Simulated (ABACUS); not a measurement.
## TbSb in ABACUS: convergence with scf thr

Input of the first run (scf thr 0.01); the others differ in this setting and in those tied to it:

File INPUT:

```
INPUT_PARAMETERS
suffix              TbSb
calculation         scf
basis_type          pw
pseudo_dir          ./
symmetry            1
dft_functional      pbesol
ecutwfc             81
pseudo_rcut         10
nspin               2
nbands              17
ks_solver           dav
smearing_method     gauss
smearing_sigma      0.00734986
scf_thr             0.01
scf_nmax            100
mixing_type         broyden
mixing_beta         0.4
cal_force           1
cal_stress          1
kpar                4
```

The input STRU:

```
ATOMIC_SPECIES
Tb 158.9254 Tb.upf
Sb 121.7600 Sb.upf

LATTICE_CONSTANT
1.8897261246

LATTICE_VECTORS
0.0000000000 3.0850000000 3.0850000000
3.0850000000 0.0000000000 3.0850000000
3.0850000000 3.0850000000 0.0000000000

ATOMIC_POSITIONS
Direct

Tb
0.0
1
0.5000000000 0.5000000000 0.5000000000 1 1 1 mag 0

Sb
0.0
1
0.0000000000 0.0000000000 0.0000000000 1 1 1 mag 0
```

The input KPT:

```
K_POINTS
0
Gamma
6 6 6 0 0 0
```

Potentials or basis: PseudoDojo NC SR 0.4.1 PBE standard, lanthanides 3+ (f in core), plane waves.

The run is started by

```console
$ OMP_NUM_THREADS=1 mpirun -np 4 abacus > log
```

Hardware: 4 MPI ranks on Intel(R) Xeon(R) Platinum 8488C (Sapphire Rapids), with other jobs on the host.

Q: The values tried are 0.01, 0.001, 0.0001, 1e-05, 1e-06, 1e-07, 1e-08, 1e-10, loosest first. From which on does the energy stay within 1 meV/atom of the tightest run that finished?

A: From 0.001 on.

| scf thr | energy less the tightest run, at zero smearing (meV/atom) | absolute moment (μB) | SCF cycles | CPU time (s) |
| --- | --- | --- | --- | --- |
| 0.01 | 3.50 | 0.02 | 3 | 23 |
| 0.001 | 0.30 | 0.01 | 4 | 27 |
| 0.0001 | 0.06 | 0.01 | 5 | 32 |
| 1e-05 | 0.02 | 0.00 | 6 | 37 |
| 1e-06 | 0.00 | 0.00 | 8 | 47 |
| 1e-07 | 0.00 | 0.00 | 8 | 47 |
| 1e-08 | 0.00 | 0.00 | 10 | 57 |
| 1e-10 | 0.00 | 0.00 | 12 | 68 |

Against the tightest run, the absolute moment stays within 0.02 μB from 0.01 on. The tightest run that finished is the yardstick and may itself not be fully converged.

Caveat, for the tightest run too: the magnetic or orbital state may not be the lowest; all typed moments are zero, and the program then starts from 1 μB on every atom. The state reached can hang on the start; a lower one may exist.
